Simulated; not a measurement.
**AgBr (Fm-3m): equation of state with a fit, by script**

A script is to give an equation of state with a fit; the system is AgBr (Fm-3m).

The COD entry's cell or inner coordinates are ideal or old and differ from later refinements, so a difference from it is no clean test against experiment.

All numbers are computed with an electronic-structure code through its Python package. Level of theory: DFT PBE, plane waves, PAW.

## (1) The system

The structure is cubic, space group Fm-3m (No. 225). Conventional cell: a = 5.740 Å, b = 5.740 Å, c = 5.740 Å, α = 90.00°, β = 90.00°, γ = 90.00°. Ag (site symmetry m-3m) is surrounded by 6 Br at 2.87 Å. Around Br (site symmetry m-3m) lie 6 Ag at 2.87 Å.

No structure file is read: the coordinates are typed or built in the script.

## (2) Script

agbr_eos.py

```python
"""Energy against volume for AgBr, with a fit."""

import dft
from ase.eos import EquationOfState
from ase.units import GPa
import numpy as np

VECTORS = np.array([
    [0.0, 2.87015, 2.87015],
    [2.87015, 0.0, 2.87015],
    [2.87015, 2.87015, 0.0],
])
SITES = [
    ("Ag", [0.0, 0.0, 0.0]),
    ("Br", [0.5, 0.5, 0.5]),
]


def make_crystal(cell):
    crystal = dft.Crystal(lattice=dft.Lattice.of(cell))
    for symbol, position in SITES:
        crystal = crystal.atom(symbol, position)
    return crystal


def main() -> None:
    # uniform scaling of the cell
    volumes, energies, pressures = [], [], []
    for scale in np.linspace(0.88, 1.12, 7):
        cell = VECTORS * scale ** (1 / 3)
        calculation = (
            make_crystal(cell).calculation()
            .functional(dft.Functional.PBE)
            .occupations("fixed")
            .basis(500)
            .kpoints(5, 5, 5)
            .stress()
        )
        summary = calculation.run(threads=1, pin="off").report
        volumes.append(abs(np.linalg.det(cell)) / len(SITES))
        energies.append(summary["free_energy_ev"] / len(SITES))
        pressures.append(np.trace(summary["stress_gpa"]) / 3)
        print(f"V = {volumes[-1]:8.4f} A^3/atom  F = {energies[-1]:.5f} eV/atom  P = {pressures[-1]:8.3f} GPa")

    eos = EquationOfState(volumes, energies, eos="sj")
    v0, e0, bulk = eos.fit()
    print(f"V0 = {v0:.4f} A^3/atom, E0 = {e0:.5f} eV/atom, B = {bulk / GPa:.1f} GPa")


if __name__ == "__main__":
    main()
```

## (3) The calls as engine input

The engine receives this input (first run):

```yaml
crystal:
  lattice:
    - [0.0, 2.75041874054975, 2.75041874054975]
    - [2.75041874054975, 0.0, 2.75041874054975]
    - [2.75041874054975, 2.75041874054975, 0.0]
  atoms:
    - { symbol: Ag, position: [0.0, 0.0, 0.0] }
    - { symbol: Br, position: [0.5, 0.5, 0.5] }
basis:
  ecutwfc: 500.0
kpoints:
  mp_grid:
    grid: [5, 5, 5]
hamiltonian:
  xc: pbe
scf:
  occupations:
    method: fixed
output:
  stress: true
```

## (4) Launch

Started as:

```console
> python agbr_eos.py
```

**Question.** Where does the minimum lie against the volume typed, and how stiff is the crystal?

The runs gave:

```
                      quantity            value
                 runs compared                7
               range of energy  121.16 meV/atom
lowest point, volume (Å³/atom)           24.589
      equilibrium volume (fit)    24.94 Å³/atom
            bulk modulus (fit)           39 GPa
```

What this shows: A third-order Birch-Murnaghan fit through the 7 points (the script's own form differs a little) has its minimum at 24.94 Å³ an atom, 5.5 % above the typed cell, with a bulk modulus of 39 GPa and dB/dP = 5.4. From that minimum the energy rises by 121.8 meV an atom on the compressed side and 10.1 meV on the expanded side. Caveats:
- For a gap this small the mesh is coarse, and bands can meet between its points.
- Of the deposited cell: the entry's cell lengths or inner coordinates differ somewhat from later room-temperature determinations.
- Pressure is positive in compression.

**Sources of the measured values.**

The firmest quantities here are the spin-orbit separations in X-ray photoemission from powders, since a rigid shift of the energy scale leaves them unchanged. The Br 3d separation is about 1.1 eV in a hydrothermal powder with metallic silver at its surface [4] and about 1.2 eV in solvothermal microcrystals made from LiBr with PVP [3]. The latter also give an Ag 3d separation of 6.0 eV [3].

The absolute Br 3d₅/₂ and 3d₃/₂ binding energies differ more: 67.9 and 69.0 eV for the hydrothermal powder [4], against 66.8 and 68.0 eV for the microcrystals, referred to C 1s at 284.6 eV [3]. Charge referencing may account for much of the offset. On the same scale, the microcrystals give Ag 3d₅/₂ at 367.5 eV and 3d₃/₂ at 373.5 eV, assigned to Ag⁺ in AgBr or Ag₂O [3]. The spin-orbit labels printed in [3] are interchanged and are corrected here.

For the optical gap, an absorption edge near 470 nm in precipitated particles converts to 2.64 eV [2], close to the usual indirect gap of about 2.6 eV. Lattice vibrations lower this gap relative to a static-lattice calculation.

Two gap values are more doubtful. Diffuse reflectance of microcrystals made from KBr gives about 2.40 eV [3], which is low for AgBr. A Tauc plot of (Ahν)² for a precipitated powder gives 2.60 eV [1], but that form presumes direct transitions, which in AgBr begin far higher.

Sources

[1] "Hydrothermal and Co-Precipitation Combined with Photo-Reduced Preparation of Ag/AgBr/MgBi2O6 Composites for Visible Light Degradation Toward Organics" (2024, doi:10.3390/nano14231865)
[2] "Magnetically Separable Fe3O4/AgBr Hybrid Materials: Highly Efficient Photocatalytic Activity and Good Stability" (2015, doi:10.1186/s11671-015-0952-x)
[3] "Shape tailoring of AgBr microstructures: effect of the cations of different bromide sources and applied surfactants" (2021, doi:10.1039/d0ra09144h)
[4] "Photocatalytic degradation of 2,4-dichlorophenol using nanomaterials silver halide catalysts" (2024, doi:10.1007/s11356-024-31921-1)

Time and hardware: 8 timed runs behind this (inputs of 2 atoms) took 0.47 to 5.5 s of wall time each (median 0.56 s), on one thread (processor not recorded). The program was a development build.
